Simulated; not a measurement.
# Does relaxation matter for the field gradients of WO2?

Start: a measured structure from the Crystallography Open Database (COD), taken as it stands.

```cif
data_WO2
_symmetry_space_group_name_H-M 'P2_1/c'
_symmetry_Int_Tables_number 14
_cell_length_a 5.5635
_cell_length_b 4.8986
_cell_length_c 5.6644
_cell_angle_alpha 90.000
_cell_angle_beta 120.444
_cell_angle_gamma 90.000
loop_
_atom_site_label
_atom_site_type_symbol
_atom_site_symmetry_multiplicity
_atom_site_Wyckoff_symbol
_atom_site_fract_x
_atom_site_fract_y
_atom_site_fract_z
W W 4 e 0.7691 0.0088 0.7838
O5 O 4 e 0.8862 0.7788 0.1207
O9 O 4 e 0.6099 0.3019 0.9084
```

One atom of each set is listed.

Method: Kohn–Sham DFT, PBE, plane waves and PAW, scalar-relativistic, collinear spin, 420 eV cutoff, Γ-centred 8×8×8 k-points, Fermi–Dirac smearing 0.05 eV. Start moments as typed (μB): 2 on each W, none on the rest.

The largest force at the start is 0.33 eV/Å. Relaxing the ions at fixed cell moves them by 0.011 Å at most (atom 2, W) and 0.009 Å rms.

```json
{"site": "W", "moved (Å)": "0.011", "first shell before": "6 O at 1.97–2.08 Å", "first shell after": "6 O at 1.96–2.08 Å", "V_zz before (10²¹ V/m²)": "-7.88", "η before": "0.65"}
{"site": "O5", "moved (Å)": "0.007", "first shell before": "3 W at 1.97–2.02 Å", "first shell after": "3 W at 1.96–2.01 Å", "V_zz before (10²¹ V/m²)": "3.37", "η before": "0.61"}
{"site": "O9", "moved (Å)": "0.008", "first shell before": "3 W at 1.99–2.08 Å", "first shell after": "3 W at 2.00–2.08 Å", "V_zz before (10²¹ V/m²)": "-2.78", "η before": "0.71"}
```

Question: What are V_zz and η after the relaxation?

Answer: 

```
site  V_zz after  η after  change of V_zz
   W       -7.93     0.71           -0.05
  O5        3.33     0.59           -0.04
  O9       -2.83     0.71           -0.05
```

The largest change of V_zz is on O9, from -2.78 to -2.83. The whole tensor moves most on W, by 1.23 along its most changed direction. In per cent, |V_zz| changes by +1 on W, -1 to +2 on O (all sites that start above 2).

At this cell the PBE pressure is 6 GPa, so with PBE the cell would grow if it were relaxed. The run finds no gap above 0.1 eV (a metal, or nearly one), so the gradients can move by 10 % or more with the k-mesh. Without spin–orbit coupling the gradients at and beside W can be off by some per cent, at some sites by more. The start moments die out, and the run ends without spin.

Cost: of two timed runs behind this (inputs of 12 atoms), the shorter needed 99 s of wall time and the longer 4.1 min, on 4 threads of Intel Xeon Platinum 8259CL (Skylake/Cascade Lake). Launch command: `dft run input.yaml --threads 4 --pin off --max-ram 8192MiB --backend cpu --events-out ev --progress --plain --runs-dir out`. The hosts were shared with other jobs. The program was a development build.
